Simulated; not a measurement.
# LaS (Fm-3m): relaxation of cell and atoms with HF

Aim: the relaxation of cell and atoms of LaS with HF.

Everything below comes from runs of the program. Logs are shortened: lines on timing, memory, paths and dates and some standing lists are left out, and cuts for length are marked.

### Step 1. The crystal as given

Symmetry: Fm-3m, No. 225, cubic system. Conventional cell: a = 5.854 Å, b = 5.854 Å, c = 5.854 Å, α = 90.00°, β = 90.00°, γ = 90.00°. La (site symmetry m-3m) has 6 S at 2.93 Å as nearest neighbours. S (site symmetry m-3m) is surrounded by 6 La at 2.93 Å.

### Step 2. Relaxation of cell and atoms, HF

File input.yaml:

```yaml
crystal:
  lattice:
    - [0.0, 2.927, 2.927]
    - [2.927, 0.0, 2.927]
    - [2.927, 2.927, 0.0]
  atoms:
    - { symbol: La, position: [0.0, 0.0, 0.0] }
    - { symbol: S, position: [0.5, 0.5, 0.5] }
hamiltonian:
  xc: hf
  pseudopotentials: { kind: paw }
kpoints:
  mp_grid: { grid: [4, 4, 4] }
scf:
  occupations: { method: fermi_dirac, width: 0.05 }
output:
  forces: true
  stress: true
relax:
  f_tol: 0.01
  max_steps: 40
  cell: { stress_tol: 0.05 }
```

Potentials or basis: built-in PAW.

On the command line:

```sh
> dft run input.yaml --threads 2 --pin off --max-ram 5632MiB --backend cpu --events-out ev --progress --plain --runs-dir out
```

Log:

```text
Warning: RAYON_NUM_THREADS=2 ignored (pool sized by the plan → 2); use --threads N
Engine: dft, aarch64-unknown-linux-gnu
Pseudopotentials: kind: paw
Pseudopotential: La, paw, valence charge 11, recommended cutoff 420 eV (normal), La.paw
Pseudopotential: S, paw, valence charge 6, recommended cutoff 420 eV (normal), S.paw
Functional definition: HF
  exchange = exact_x
  correlation = 0
Crystal: 2 atoms, lattice volume = 50.153 Å³
Basis set: ecut = 420 eV, 941 PW (Γ)
Bands: 13, of which v1, the nominal top of the filled ones, is band 9 counted from 1 (8 counted from 0)
Symmetry: 48 space group operations
Space group: Fm-3m (ITA 225), of the structure as read, at distance tolerance 3.7e-5 Å
k-points: 8 of 64
Non-local potential: La, projectors of the file, l = 0: 3, l = 1: 2, l = 2: 2, l = 3: 3
Non-local potential: S, projectors of the file, l = 0: 2, l = 1: 2, l = 2: 2
PAW form: soft (Blöchl's): semilocal exchange-correlation on the pseudo side does not see the compensation charge
PAW frozen core: La, regenerated for the run's functional, and the local potential with it (the file was generated under x = pbe(κ = 0.804, μ = 0.2195149727645171), c = pbe(β = 0.06672455060314922))
PAW frozen core: S, regenerated for the run's functional, and the local potential with it (the file was generated under x = pbe(κ = 0.804, μ = 0.2195149727645171), c = pbe(β = 0.06672455060314922))
PAW one-centre angular grid: La, 590 points (default); XC on 64 Gauss nodes
PAW one-centre angular grid: S, 110 points (default); XC on 64 Gauss nodes
Initial density: superposition of atomic densities (neutral atoms: chi_scale 0, normalization atom), corrected by the library's trained network
Initial wavefunctions: pseudopotential atomic-orbital guess
Functional: x = pbe(κ = 0.804, μ = 0.2195149727645171), c = none, warm-up for x = 0 pbe(κ = 0.804, μ = 0.2195149727645171) + 1 exact, c = none
SCF iter   1: F=—  HF=-7053.684060 eV  |F-HF|=—  |Δ(HF+E_count)|=         —  Δρ=7.17e-3  dr2=4.35e-2  ethr=1.77e-3  ⟨swp⟩=7.5  Hψ=548  notcnv=0
preconditioner: auto → none  [insulator: Δε(μ)=0.507 eV  Ē_g=12.031 eV  σ=0.050 eV  W_gap=0.96  n_scr=14 (ndim 8)  ℏωp=20.3 eV  f_vac=0.000  D(μ)=0.60/eV (n_scr^D=0)]
SCF iter   2: F=—  HF=-7053.675190 eV  |F-HF|=—  |Δ(HF+E_count)|=   8.87e-3  Δρ=3.08e-3  dr2=8.82e-3  ethr=2.56e-4  ⟨swp⟩=6.0  Hψ=388  notcnv=0  defer=1
iter 3 solved again at ethr=1.38e-6 eV; its pass at ethr=5.19e-5 eV (dr2=2.34e-4 eV) is discarded
SCF iter   3: F=—  HF=-7053.672696 eV  |F-HF|=—  |Δ(HF+E_count)|=   2.49e-3  Δρ=9.30e-4  dr2=2.34e-4  ethr=1.38e-6  ⟨swp⟩=3.9  Hψ=544  notcnv=0  defer=1
SCF iter   4: F=—  HF=-7053.672932 eV  |F-HF|=—  |Δ(HF+E_count)|=   2.36e-4  Δρ=1.46e-4  dr2=7.28e-6  ethr=1.38e-6  ⟨swp⟩=3.5  Hψ=246  notcnv=0  defer=1
SCF iter   5: F=—  HF=-7053.672945 eV  |F-HF|=—  |Δ(HF+E_count)|=   1.33e-5  Δρ=3.80e-5  dr2=4.72e-7  ethr=4.29e-8  ⟨swp⟩=5.2  Hψ=280  notcnv=0  defer=1
SCF iter   6: F=—  HF=-7053.672945 eV  |F-HF|=—  |Δ(HF+E_count)|=   6.73e-7  Δρ=3.13e-5  dr2=4.96e-7  ethr=2.77e-9  ⟨swp⟩=5.4  Hψ=301  notcnv=0  defer=2
SCF iter   7: F=—  HF=-7053.672945 eV  |F-HF|=—  |Δ(HF+E_count)|=   2.12e-7  Δρ=1.16e-5  dr2=7.17e-8  ethr=2.77e-9  ⟨swp⟩=3.1  Hψ=190  notcnv=0  defer=1
SCF iter   8: F=—  HF=-7053.672945 eV  |F-HF|=—  |Δ(HF+E_count)|=   6.92e-9  Δρ=2.29e-6  dr2=4.03e-9  ethr=4.22e-10  ⟨swp⟩=4.4  Hψ=262  notcnv=0
SCF iter   9: F=—  HF=-7053.672945 eV  |F-HF|=—  |Δ(HF+E_count)|=  4.05e-10  Δρ=6.69e-7  dr2=2.76e-10  ethr=2.37e-11  ⟨swp⟩=4.4  Hψ=259  notcnv=0
SCF iter  10: F=—  HF=-7053.672945 eV  |F-HF|=—  |Δ(HF+E_count)|=  1.46e-11  Δρ=3.62e-7  dr2=6.87e-11  ethr=1.62e-12  ⟨swp⟩=4.9  Hψ=244  notcnv=0
SCF iter  11: F=-7053.672945 eV  HF=-7053.672945 eV  |F-HF|=7.28e-12  |Δ(HF+E_count)|=  2.73e-11  Δρ=1.43e-7  dr2=1.18e-11  ethr=1.00e-12  ⟨swp⟩=2.2  Hψ=177  notcnv=0
SCF 1 converged in 11 iterations: F = -7053.672945 eV  dr2 = 1.18e-11
Initial density: handed on by an earlier stage of this run
Initial wavefunctions: those handed on with the density
Functional: x = 0 pbe(κ = 0.804, μ = 0.2195149727645171) + 1 exact, c = none
Frozen-core exchange: fock
iter 1 solved again at ethr=6.78e-4 eV; its pass at ethr=1.00e-1 eV (dr2=1.15e-1 eV) is discarded
SCF iter   1: F=—  HF=-7071.328744 eV  |F-HF|=—  |Δ(HF+E_count)|=         —  Δρ=1.37e-2  dr2=2.24e-1  ethr=6.78e-4  ⟨swp⟩=5.2  Hψ=612  notcnv=0
eigensolver tolerance schedule calibrated: the retry pair's looser diagonalisation under-reported the residual by θ = 0.26 (0.12/decade); ethr = c·dr2/N_el runs at the constant in force after the calibration composes with the one it found (an armed cap, an earlier calibration), c = 6.9e-2
[... 194 lines left out ...]
SCF iter   2: F=—  HF=-7071.709485 eV  |F-HF|=—  |Δ(HF+E_count)|=   1.15e-7  Δρ=1.85e-5  dr2=2.23e-7  ethr=5.00e-9  ⟨swp⟩=4.0  Hψ=269  notcnv=0
SCF iter   3: F=—  HF=-7071.709485 eV  |F-HF|=—  |Δ(HF+E_count)|=   2.25e-8  Δρ=2.30e-6  dr2=1.69e-7  ethr=2.81e-10  ⟨swp⟩=3.4  Hψ=196  notcnv=0
SCF iter   4: F=—  HF=-7071.709486 eV  |F-HF|=—  |Δ(HF+E_count)|=   8.35e-7  Δρ=1.08e-5  dr2=8.37e-8  ethr=2.59e-11  ⟨swp⟩=5.0  Hψ=365  notcnv=0
SCF iter   5: F=—  HF=-7071.709486 eV  |F-HF|=—  |Δ(HF+E_count)|=   3.50e-8  Δρ=1.64e-6  dr2=1.48e-8  ethr=2.59e-11  ⟨swp⟩=4.2  Hψ=273  notcnv=0
SCF iter   6: F=—  HF=-7071.709486 eV  |F-HF|=—  |Δ(HF+E_count)|=   1.02e-9  Δρ=3.92e-7  dr2=1.42e-8  ethr=9.83e-12  ⟨swp⟩=3.2  Hψ=203  notcnv=0
SCF iter   7: F=—  HF=-7071.709486 eV  |F-HF|=—  |Δ(HF+E_count)|=   7.46e-8  Δρ=4.70e-6  dr2=1.33e-8  ethr=1.00e-12  ⟨swp⟩=6.0  Hψ=412  notcnv=0
SCF iter   8: F=-7071.709486 eV  HF=-7071.709486 eV  |F-HF|=7.91e-11  |Δ(HF+E_count)|=   7.39e-9  Δρ=3.36e-7  dr2=3.87e-10  ethr=1.00e-12  ⟨swp⟩=5.0  Hψ=329  notcnv=0
SCF 20 stopped early in 8 iterations: F = -7071.709486 eV  dr2 = 3.87e-10
[... 35 lines left out ...]
SCF 24 stopped early in 2 iterations: F = -7071.712079 eV  dr2 = 5.53e-10
hybrid outer 2: dexx = +3.007e-8 eV, tail = 3.94e-9 eV, Δε = 2.01e-4 eV (about 4.47e-5 eV left of the loop's levels)
Frozen-core exchange: fock
SCF iter   1: F=—  HF=-7071.712079 eV  |F-HF|=—  |Δ(HF+E_count)|=         —  Δρ=4.93e-7  dr2=9.43e-11  ethr=1.16e-10  ⟨swp⟩=12.1  Hψ=508  notcnv=0
preconditioner: auto → none  [insulator: Δε(μ)=3.212 eV  Ē_g=13.696 eV  σ=0.050 eV  W_gap=0.96  n_scr=14 (ndim 8)  ℏωp=13.2 eV  f_vac=0.000  D(μ)=0.60/eV (n_scr^D=0)]
SCF iter   2: F=-7071.712079 eV  HF=-7071.712079 eV  |F-HF|=2.73e-12  |Δ(HF+E_count)|=  3.64e-12  Δρ=5.70e-8  dr2=5.82e-11  ethr=1.00e-12  ⟨swp⟩=3.2  Hψ=202  notcnv=0
SCF 25 stopped early in 2 iterations: F = -7071.712079 eV  dr2 = 5.82e-11
hybrid outer 3: dexx = +2.798e-10 eV, tail = 1.34e-10 eV, Δε = 1.46e-5 eV (about 3.10e-6 eV left of the loop's levels)
Frozen-core exchange: fock
SCF iter   1: F=—  HF=-7071.712079 eV  |F-HF|=—  |Δ(HF+E_count)|=         —  Δρ=1.43e-7  dr2=1.62e-11  ethr=3.94e-12  ⟨swp⟩=13.0  Hψ=534  notcnv=0
preconditioner: auto → none  [insulator: Δε(μ)=3.212 eV  Ē_g=13.689 eV  σ=0.050 eV  W_gap=0.96  n_scr=14 (ndim 8)  ℏωp=13.2 eV  f_vac=0.000  D(μ)=0.60/eV (n_scr^D=0)]
SCF iter   2: F=-7071.712079 eV  HF=-7071.712079 eV  |F-HF|=9.09e-13  |Δ(HF+E_count)|=  4.55e-12  Δρ=3.40e-8  dr2=9.08e-12  ethr=1.00e-12  ⟨swp⟩=2.0  Hψ=171  notcnv=0
SCF 26 converged in 2 iterations: F = -7071.712079 eV  dr2 = 9.08e-12
  Residual-converged pass: ⟨swp⟩=4.6  Hψ=305  notcnv=0  max |occ|·‖R‖ = 9.7e-9 eV (tolerance 1.0e-8 eV)  dr2=9.08e-12  dr2_onsite=3.48e-14  max |Δocc| = 0.0e0
hybrid outer 4: dexx = +2.711e-11 eV, tail = 1.88e-11 eV, Δε = 5.82e-6 eV (about 2.15e-6 eV left of the loop's levels)
relax step   5: F+E_penalty+E_count = -7071.71207929 eV  Δ(F+E_penalty+E_count) = -2.593e-3 eV  max|allowed force component| = 1.742e-30 eV/Å  Δτ_max = 0.0000 Å  P = -0.013 GPa  Ω = 55.451 Å³  stress off target by 1.27e-2 GPa  SCF on the basis re-selected at this cell (its energy is not comparable with the rows above)  (14 SCF iters)
basis re-selected at this cell: Δ(F+E_penalty+E_count) = -2.593e-3 eV, ΔP = +0.014 GPa vs the last step (what re-selecting the basis moved, of the pressure what is left beyond the Pulay correction that the steps carried, after the strain that the cell walked since its last selection, with what the two solves' SCF thresholds leave and, on support functions, any second-order correction that the steps lacked; it is no measure of the basis error at this ecutwfc). This SCF's stress stands 1.27e-2 GPa from its target on what of the cell is left free (relax.cell.stress_tol is 5.00e-2 GPa) and its largest allowed force component is 1.74e-30 eV/Å (relax.f_tol is 1.00e-2 eV/Å): within both
hybrid SCF converged: 4 outer / 14 inner (+0 warm-up), last move |dexx| = 2.71e-11 eV, tail = 1.88e-11 eV
Stability not checked: this state was not tested for a lower state beside it, because the functional holds exact exchange (a hybrid, or Hartree-Fock), whose exchange loop this test does not read (fock_operator; see scf.lower_state_search)
Free energy (F): -7071.712079 eV
Frozen-core exchange: fock
Harris-Foulkes:  -7071.712079 eV  (|F-HF|=9.09e-13)
Internal energy: -7071.705584 eV  (E = F + TS)
E sigma→0 (E₀):  -7071.708832 eV
Entropy (-TS):   -0.006495 eV (-3.248 meV/atom)
Fermi energy:    11.613203 eV
--- Per-component energies (eV) ---
  E_band       = -137.011901
  E_kinetic    = 295.093555
  E_local      = -420.293753  (includes V_loc(G=0)·N_el)
  E_nonlocal   = 117.274830
  E_hartree    = 130.797830
  E_xc         = 0.000000
  E_vxc        = 0.000000  (∫ρ·V_xc dr)
  E_exx        = -160.156167  (= α·E_x^exact, valence–valence)
  E_paw        = -6006.302195  (= ΣΔE_a)
  E_vpaw       = -70.369858  (= ΣTr[D̂ρ^β])
  E_aug_tail   = 0.000001  (compensation charges beyond the density's cutoff)
  E_ewald      = -1027.256715
  E_core_change = -0.862970  (= ΣΔE_core)
  E_smearing   = -0.006495  (= −TS)
  E_closure    = -0.000000  (closes the sum)
  Σ components = -7071.712079   (vs F -7071.712079, Δ=9.09e-13)
--- Forces (eV/Å), atoms counted from 1 ---
  atom   1  La    -0.00000000     0.00000000     0.00000000
  atom   2  S      0.00000000    -0.00000000     0.00000000
  max |Σ_I F_I| component: 2.83e-30 eV/Å
--- Stress (GPa, compression-positive) ---
       -0.012668      -0.000000      -0.000000
       -0.000000      -0.012668      -0.000000
       -0.000000      -0.000000      -0.012668
  P = ⅓ Tr σ = -0.0127 GPa (-0.127 kbar)
--- Band table (eV; the first three rows and the last of 8) ---
  k-point 0: bands = ["-33.9152", "-12.9177", "-12.9177", "-12.9177", "-10.5103", "4.6038", "4.6038", "4.6038", "14.8081", "14.8081", "14.8081"]
  k-point 1: bands = ["-33.8737", "-13.8439", "-12.9408", "-12.9408", "-9.4031", "2.7393", "3.6020", "3.6020", "14.7866", "15.9694", "15.9694"]
  k-point 2: bands = ["-33.8343", "-14.4594", "-12.9608", "-12.9608", "-8.5702", "1.2736", "2.8206", "2.8206", "16.8444", "17.5122", "18.3262"]
  k-point 7: bands = ["-33.8076", "-13.5492", "-13.4647", "-13.4647", "-9.5473", "2.6973", "3.5033", "3.5033", "14.6685", "14.6685", "18.9677"]
  guard bands above this table: 2 of the run's 13 bands. The solve was not asked for them (output.publish_guard_bands: true or output.eigenvalues: true publishes all)
--- Relaxed structure (4 steps of the walk, 4 accepted, 1 SCFs on fresh bases) ---
  F+E_penalty+E_count = -7071.71207929 eV   max|allowed force component| = 1.742e-30 eV/Å   (the final SCF, on the basis selected at the relaxed cell)
  cell:  # Å, volume = 55.4510 Å³
    - [2.292917419629615e-34, 3.02663250540517, 3.02663250540517]
    - [3.02663250540517, -1.789749427037236e-33, 3.02663250540517]
    - [3.02663250540517, 3.02663250540517, -1.6368882655677083e-33]
  atoms:
    - { symbol: La, position: [1.9191307383429542e-35, -1.6449692042939718e-35, -2.741615340489932e-35] }
    - { symbol: S, position: [0.5, 0.5, 0.5] }
```

It took 48 s on 2 threads of Arm Neoverse V2, shared host; peak memory 0.73 GiB.

What came out:

| Property | Result |
| --- | --- |
| Free energy | -7071.7121 eV |
| Relaxed volume | 27.73 Å³/atom |
| Relaxed cell | a = 4.280 Å, b = 4.280 Å, c = 4.280 Å, α = 60.00°, β = 60.00°, γ = 60.00° |
| Space group after relaxing (to 0.05 Å) | Fm-3m (No. 225) |
| Energy gained by relaxing | 71.1 meV/atom |
| Ionic steps | 5 |
| Pressure after relaxing | 0.0 GPa |
| Band gap on the k mesh | none (metal or under the smearing width) |

Step by step:
```tsv
step	energy change (eV)	largest force (eV/Å)	volume (Å³)
1	0.0000	0.0000	50.15
2	-0.1155	0.0000	57.85
3	-0.1389	0.0000	55.81
4	-0.1397	0.0000	55.45
5	-0.1423	0.0000	55.45
```

Final structure:
```
La S
1.0
     0.00000    3.02663    3.02663
     3.02663    0.00000    3.02663
     3.02663    3.02663    0.00000
La S
1 1
Cartesian
  0.0000 0.0000 0.0000
  3.0266 3.0266 3.0266
```

Caveat: the k mesh is coarse (spacing up to 0.46 Å⁻¹), so the values aren't converged, least of all with exact exchange; the magnetic or orbital state may not be the lowest; the plane-wave basis is chosen anew once the cell has moved, so the energies of steps on either side of that aren't comparable; the volume moved by +11 % from the deposited cell, more than functionals usually miss; the PAW data sets come from PBE, with cores solved anew for the run's functional, which leaves a small shift of forces and pressure.
